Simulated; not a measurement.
Crystal: HfN.

```
Hf N
1.0
     0.00000    2.25600    2.25600
     2.25600    0.00000    2.25600
     2.25600    2.25600    0.00000
Hf N
1 1
Direct
  0.00000 0.00000 0.00000
  0.50000 0.50000 0.50000
```

Base run:

```yaml
Program: an electronic-structure code
Functional: PBE
Potentials_or_basis: all-electron LAPW, scalar-relativistic
Cutoff: 344 eV (chosen from the basis error)
Basis_error_allowed: 0.001 eV/atom
k_mesh: 10 × 10 × 10
Occupations: gaussian, width 0.014 eV
Spin: no spin polarisation
```

Its results: pressure 6.7 GPa.

Q: After a change of settings the same cell gave: pressure 10.0 GPa. Which change was it?
A. functional from PBE to r2SCAN; occupations from gaussian, width 0.014 eV to fermi-dirac, width 0.05 eV
B. functional from PBE to revPBE; occupations from gaussian, width 0.014 eV to fermi-dirac, width 0.05 eV
C. occupations from gaussian, width 0.014 eV to gaussian, width 0.025 eV
D. functional from PBE to LDA; occupations from gaussian, width 0.014 eV to fermi-dirac, width 0.05 eV

A: B.

Time and hardware: 6 timed runs behind this (inputs of 2 atoms) took 7.7 to 29 s of wall time each (median 20 s), on one thread of Arm Neoverse N1 or Intel Xeon Platinum 8488C (Sapphire Rapids). The hosts were shared, so the times are rough. The program was a development build.
